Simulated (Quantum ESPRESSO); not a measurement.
The system is AlPt.

```
Pt Al
1.0
     3.09155    0.00000    0.00000
     0.00000    3.09155    0.00000
     0.00000    0.00000    3.09155
Pt Al
1 1
Direct
  0.50000 0.50000 0.50000
  0.00000 0.00000 0.00000
```

Measurements of this composition are mostly on another form, of space group No. 198.

| Property | Result |
| --- | --- |
| Program | Quantum ESPRESSO 7.5 |
| Task | single point |
| Functional | PBE |
| Potentials or basis | SSSP 1.3 efficiency PBE |
| Cutoff | 748 eV |
| Density cutoff | 5987 eV |
| k mesh | 9 × 9 × 9 |
| Occupations | fermi-dirac, width 0.05 eV |
| Spin | no spin polarisation |

On this cell: pressure -0.6 GPa; largest force zero by symmetry; band gap on the k mesh none (metal or under the smearing width).

The same run follows on a disturbed copy (atoms moved at random, drawn with an rms of 0.05 Å):

```xyz
2
Lattice="3.0915 0.0000 0.0000 0.0000 3.0915 0.0000 0.0000 0.0000 3.0915" Properties=species:S:1:pos:R:3 pbc="T T T"
Pt    1.5652    1.6067    1.5169
Al   -0.0030   -0.0163    0.0119
```

What does the disturbed cell give?

The energy (extrapolated to zero smearing) moves by +7.7 meV/atom; pressure -0.1 GPa; largest force 0.348 eV/Å; band gap on the k mesh none (metal or under the smearing width).

Forces in eV/Å, atoms in the order of the input:
```
Pt  -0.088 -0.296  0.159
Al   0.088  0.296 -0.159
```

Stress tensor (GPa, compression positive):
```
 0.02  0.22 -0.12
 0.22 -0.22 -0.40
-0.12 -0.40 -0.04
```

Cost: of two timed runs behind this (PBE single point; inputs of 2 atoms), the shorter took 20 s of wall time and the longer 2 min, on one thread of Arm Neoverse V1. Launch command: `OMP_NUM_THREADS=1 pw.x -in pw.in > pw.out`. The hosts were shared, so the times are rough.
